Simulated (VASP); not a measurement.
Input of a VASP 6.6.1 run:

POSCAR

```
BP
1.0
    3.1883156361      0.0000000000      0.0000000000
   -1.5941578181      2.7611623362      0.0000000000
    0.0000000000      0.0000000000      5.2900735300
P B
2 2
Direct
    0.3333333333      0.6666666667      0.3745926600
    0.6666666667      0.3333333333      0.8745926600
    0.3333333333      0.6666666667      0.0004073400
    0.6666666667      0.3333333333      0.5004073400
```

File INCAR.step1:

```
SYSTEM = BP
PREC     = Accurate       ! precision mode
ENCUT    = 520            ! plane-wave cutoff, eV
EDIFF    = 1E-5           ! SCF threshold, eV
ISMEAR   = -1             ! smearing method
SIGMA    = 0.05           ! smearing width, eV
LREAL    = .FALSE.        ! projectors in reciprocal space
LASPH    = .TRUE.         ! aspherical terms in the spheres
NELM     = 100            ! most SCF steps
ALGO     = Normal         ! electronic algorithm
ISIF     = 2              ! what is computed and relaxed
LWAVE    = .TRUE.         ! write WAVECAR
LCHARG   = .FALSE.        ! write CHGCAR
NBANDS   = 16             ! bands
GGA      = PE             ! functional
```

The input INCAR.step2:

```
SYSTEM = BP
PREC     = Accurate       ! precision mode
ENCUT    = 520            ! plane-wave cutoff, eV
EDIFF    = 1E-7           ! SCF threshold, eV
ISMEAR   = -1             ! smearing method
SIGMA    = 0.05           ! smearing width, eV
LREAL    = .FALSE.        ! projectors in reciprocal space
LASPH    = .TRUE.         ! aspherical terms in the spheres
NELM     = 100            ! most SCF steps
ALGO     = Normal         ! electronic algorithm
ISIF     = 2              ! what is computed and relaxed
LWAVE    = .FALSE.        ! write WAVECAR
LCHARG   = .FALSE.        ! write CHGCAR
GGA      = PE             ! functional
LHFCALC  = .TRUE.         ! exact exchange
AEXX     = 0.15           ! exact-exchange fraction
PRECFOCK = Fast         
HFRCUT   = -1           
NBANDS   = 16             ! bands
ISTART   = 1
```

File KPOINTS:

```
Automatic mesh
0
G
  5 5 3
  0 0 0
```

Potentials or basis: VASP PAW PBE potentials, release 64 (P, B).

The run is started by

```console
$ cat potpaw_PBE.64/P/POTCAR potpaw_PBE.64/B/POTCAR > POTCAR
$ cp INCAR.step1 INCAR
$ mpirun -np 1 vasp_std > vasp.out
$ cp INCAR.step2 INCAR
$ mpirun -np 1 vasp_std > vasp.out
```

(1) Estimate the pressure.

(2) Estimate the band gap on the k mesh.

(3) What does it give for the largest force?

## Answers

(1) -0.3 GPa.

(2) 2.20 eV, indirect (least direct gap 3.69 eV).

(3) 0.030 eV/Å.

Caveat: the k mesh is coarse (spacing up to 0.46 Å⁻¹), so the values aren't converged, least of all with exact exchange; the PAW data sets were made with another functional, which shifts forces and pressure a little; an odd mesh through Γ misses points on the zone boundary, where band edges often lie.

Cost: the PBE0(alpha) single point behind this (4 atoms in its input) took 3.6 min of wall time on one MPI rank of Intel Xeon Platinum 8375C (Ice Lake). The host was shared with other jobs, which can slow a run.
